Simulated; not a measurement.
Geometry optimisation: input, command and trajectory.

```yaml
crystal:
  lattice:
    - [3.0330096532, 0.0, 0.0]
    - [0.0, 3.0330096532, 0.0]
    - [0.0, 0.0, 3.6177623061]
  atoms:
    - { symbol: Mn, position: [0.0, 0.0, 0.0], spin: 4.26 }
    - { symbol: Pt, position: [0.5, 0.5, 0.5], spin: 0.47 }
basis:
  ecutwfc: 420
kpoints:
  mp_grid: { grid: [14, 14, 12] }
hamiltonian:
  xc: pbe
scf:
  occupations: { method: gaussian, width: 0.1 }
output:
  forces: true
  stress: true
  eigenvalues: true
  populations: true
magnetization:
  spin_polarized: true
relax:
  adjacent_minimum: "off"
  f_tol: 0.01
  max_steps: 30
  cell: { stress_tol: 0.1, fix: [volume] }
```

```bash
dft run input.yaml --threads 1 --pin off --max-ram 2560MiB --backend cpu --events-out ev --progress --plain --runs-dir out
```

The calculation used DFT PBE, scalar-relativistic, plane waves, PAW.

The volume is held at 1.1 times that of the relaxed cell.

Of 3 frames 3 are shown, positions in Å and forces in eV/Å; the SCF threshold varies from step to step. Steps run on the plane waves of an earlier cell, with a Pulay correction in the pressure. The basis is chosen afresh for the last frame, the zero of the energies, and at times for earlier ones too; energy and pressure step there, also at an unchanged geometry.

```xyz
2
Lattice="3.0330 0.0000 0.0000 0.0000 3.0330 0.0000 0.0000 0.0000 3.6178" Properties=species:S:1:pos:R:3:forces:R:3 pbc="T T T" step=1 free_energy_over_end_meV_per_atom=0.04 pressure_GPa=-12.84
Mn    0.0000    0.0000    0.0000    0.0000    0.0000    0.0000
Pt    1.5165    1.5165    1.8089    0.0000    0.0000    0.0000
2
Lattice="3.0370 0.0000 0.0000 0.0000 3.0370 0.0000 0.0000 0.0000 3.6083" Properties=species:S:1:pos:R:3:forces:R:3 pbc="T T T" step=2 free_energy_over_end_meV_per_atom=0.00 pressure_GPa=-12.83
Mn    0.0000    0.0000    0.0000    0.0000    0.0000    0.0000
Pt    1.5185    1.5185    1.8041    0.0000    0.0000    0.0000
2
Lattice="3.0370 0.0000 0.0000 0.0000 3.0370 0.0000 0.0000 0.0000 3.6083" Properties=species:S:1:pos:R:3:forces:R:3 pbc="T T T" step=3 free_energy_over_end_meV_per_atom=0.00 pressure_GPa=-12.83
Mn    0.0000    0.0000    0.0000    0.0000    0.0000    0.0000
Pt    1.5185    1.5185    1.8041    0.0000    0.0000    0.0000
```

Time: 86 s on 1 thread of AMD EPYC 7R43 64-Core Processor (Zen 3), on a shared host, peak memory 0.64 GiB.

Spin-orbit coupling is left out, which matters for the bands of heavy elements. Only parallel moments were tried here.